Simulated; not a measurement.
**Calculated with an electronic-structure code: RbAlO2, settings compared**

The input file (plane waves):

```yaml
crystal:
  lattice:
    - [0.0, 3.940108, 3.940108]
    - [3.940108, 0.0, 3.940108]
    - [3.940108, 3.940108, 0.0]
  atoms:
    - { symbol: O, position: [0.125, 0.125, 0.125] }
    - { symbol: O, position: [0.625, 0.125, 0.125] }
    - { symbol: O, position: [0.125, 0.125, 0.625] }
    - { symbol: O, position: [0.125, 0.625, 0.125] }
    - { symbol: Al, position: [0.0, 0.0, 0.0] }
    - { symbol: Al, position: [0.25, 0.25, 0.25] }
    - { symbol: Rb, position: [0.5, 0.5, 0.5] }
    - { symbol: Rb, position: [0.75, 0.75, 0.75] }
  symmetry: { tolerance: 0.0003 }
kpoints:
  mp_grid: { grid: [4, 4, 4], shift: [0, 0, 0] }
magnetization:
  spin_polarized: false
scf:
  occupations: { method: fermi_dirac }
hamiltonian:
  pseudopotentials: { kind: paw }
  xc: pbe
basis:
  ecutwfc: 420
output:
  forces: true
  stress: true
  eigenvalues: true
relax:
  max_steps: 40
  cell: {}
```

Launch command:

```bash
dft run input.yaml --threads 1 --pin off --max-ram 2560MiB --backend cpu --events-out ev --progress --plain --runs-dir out
```

Origin of the cell: a database entry, scaled a little.

The smearing width isn't typed, so it takes its default of 0.1 eV.

Output of this run (shortened):

```
SCF iter   1: F=—  HF=-9889.200290 eV  Δρ=5.40e-4  dr2=1.24e-4
SCF iter   2: F=—  HF=-9889.201087 eV  Δρ=7.22e-4  dr2=5.88e-4
SCF iter   3: F=—  HF=-9889.201074 eV  Δρ=3.98e-4  dr2=1.95e-4
SCF iter   4: F=—  HF=-9889.201197 eV  Δρ=6.31e-5  dr2=6.03e-6
SCF iter   5: F=—  HF=-9889.200770 eV  Δρ=2.75e-5  dr2=1.01e-6
SCF iter   6: F=-9889.200770 eV  HF=-9889.200770 eV  Δρ=3.13e-6  dr2=1.40e-8
relax step   1: F+E_penalty+E_count = -9889.200770 eV  Δ(F+E_penalty+E_count) = +0.000e0 eV  max|allowed force component| = 1.128e-17 eV/Å  Δτ_max = 0.0000 Å  P = +9.482 GPa  Ω = 122.336 Å³ […]
relax step   2: F+E_penalty+E_count = -9889.408358 eV  Δ(F+E_penalty+E_count) = -2.076e-1 eV  max|allowed force component| = 4.077e-17 eV/Å  Δτ_max = 0.0000 Å  P = +4.498 GPa  Ω = 127.407 Å³ […]
relax step   3: F+E_penalty+E_count = -9889.471650 eV  Δ(F+E_penalty+E_count) = -6.329e-2 eV  max|allowed force component| = 4.770e-17 eV/Å  Δτ_max = 0.0000 Å  P = +0.401 GPa  Ω = 132.357 Å³ […]
relax step   4: F+E_penalty+E_count = -9889.471250 eV  Δ(F+E_penalty+E_count) = +4.001e-4 eV  max|allowed force component| = 3.556e-17 eV/Å  Δτ_max = 0.0000 Å  P = +0.019 GPa  Ω = 132.863 Å³ […]
relax step   5: F+E_penalty+E_count = -9889.508024 eV  Δ(F+E_penalty+E_count) = -3.677e-2 eV  max|allowed force component| = 3.383e-17 eV/Å  Δτ_max = 0.0000 Å  P = +0.490 GPa  Ω = 132.863 Å³  stress off target by 4.90e-1 GPa […]
relax step   6: F+E_penalty+E_count = -9889.507634 eV  Δ(F+E_penalty+E_count) = +3.895e-4 eV  max|allowed force component| = 4.163e-17 eV/Å  Δτ_max = 0.0000 Å  P = +0.036 GPa  Ω = 133.514 Å³ […]
relax step   7: F+E_penalty+E_count = -9889.510038 eV  Δ(F+E_penalty+E_count) = -2.404e-3 eV  max|allowed force component| = 3.816e-17 eV/Å  Δτ_max = 0.0000 Å  P = +0.046 GPa  Ω = 133.514 Å³  stress off target by 4.59e-2 GPa […]
SCF 7 converged in 6 iterations: F = -9889.510038 eV  dr2 = 7.77e-12
basis re-selected at this cell: Δ(F+E_penalty+E_count) = -2.404e-3 eV, ΔP = +0.010 GPa vs the last step (what re-selecting the basis moved, of the pressure what is left beyond the Pulay corre […]
SCF converged after 6 iterations
Free energy (F): -9889.510038 eV
Harris-Foulkes:  -9889.510038 eV  (|F-HF|=3.64e-12)
Internal energy: -9889.510038 eV  (E = F + TS)
E sigma→0 (E₀):  -9889.510038 eV
Entropy (-TS):   -0.000000 eV (-0.000 meV/atom)
Fermi energy:    6.695980 eV
--- Per-component energies (eV) ---
  E_band       = -175.414817
  E_kinetic    = 1145.751482
  E_local      = -2596.612510  (includes V_loc(G=0)·N_el)
  E_nonlocal   = 557.806628
  E_hartree    = 829.603337
  E_xc         = -641.315361
  E_vxc        = -715.395331  (∫ρ·V_xc dr)
  E_paw        = -6805.077947  (= ΣΔE_a)
  E_vpaw       = -226.181815  (= ΣTr[D̂ρ^β])
  E_aug_tail   = 0.009991  (compensation charges beyond the density's cutoff)
  E_ewald      = -2379.675658
  E_smearing   = -0.000000  (= −TS)
  Σ components = -9889.510038   (vs F -9889.510038, Δ=0.00e0)
--- Forces (eV/Å), atoms counted from 1 ---
  atom   1  O      0.000000    -0.000000     0.000000
  atom   2  O      0.000000    -0.000000     0.000000
  atom   3  O      0.000000    -0.000000    -0.000000
  atom   4  O      0.000000    -0.000000     0.000000
  atom   5  Al    -0.000000    -0.000000    -0.000000
  atom   6  Al     0.000000     0.000000     0.000000
  atom   7  Rb     0.000000     0.000000     0.000000
  atom   8  Rb    -0.000000    -0.000000    -0.000000
  max |Σ_I F_I| component: 1.39e-17 eV/Å
--- Stress (GPa, compression-positive) ---
        0.045929       0.000000      -0.000000
       -0.000000       0.045929      -0.000000
       -0.000000      -0.000000       0.045929
  P = ⅓ Tr σ = 0.0459 GPa (0.459 kbar)
--- Relaxed structure (5 steps of the walk, 5 accepted, 2 SCFs on fresh bases) ---
  F+E_penalty+E_count = -9889.510038 eV   max|allowed force component| = 3.816e-17 eV/Å   (the final SCF, on the basis selected at the relaxed cell)
  cell:  # Å, volume = 133.5137 Å³
    - [0.0, 4.056629, 4.056629]
    - [4.056629, 0.0, 4.056629]
    - [4.056629, 4.056629, 0.0]
  atoms:
    - { symbol: O, position: [0.125, 0.125, 0.125] }
    - { symbol: O, position: [0.625, 0.125, 0.125] }
    - { symbol: O, position: [0.125, 0.125, 0.625] }
    - { symbol: O, position: [0.125, 0.625, 0.125] }
    - { symbol: Al, position: [0.0, 0.0, 0.0] }
    - { symbol: Al, position: [0.25, 0.25, 0.25] }
    - { symbol: Rb, position: [0.5, 0.5, 0.5] }
    - { symbol: Rb, position: [0.75, 0.75, 0.75] }
```

The same input was run again with these changes:

1. `scf.algorithm` default → density_mixing; `scf.eigensolver.kind` default → davidson; `basis.precision` default → f64; `scf.initial_density.chi_scale` default → 0.3
2. `basis.ecutwfc` 420 → "800 eV"
3. `scf.mixing.preconditioner` default → kerker_dos; `kpoints.mp_grid.grid` [4, 4, 4] → [5, 5, 5]
4. `kpoints.KSPACING` default → 400; `scf.max_iter` default → 100

```csv
run,end,SCF iterations,volume (Å³/atom),max force component (eV/Å),moment (μB),ΔE(σ→0) (meV/atom)
base,converged,36,16.69,0.000,–,0
1,converged,46,16.69,0.000,–,0.00
2,converged,26,16.69,0.000,–,-3.00
3,converged,37,16.69,0.000,–,0.08
4,input refused,0,–,–,–,–
```

Energies are compared only where functional, datasets, charge and starting cell are the same.

Caveats of the base run: the relaxation held the start's symmetry, so the end may be a saddle point.

Time of the base run: 14 s on 1 thread of Arm Neoverse V2 (shared host), peak memory 0.37 GiB, from the program's own first density.
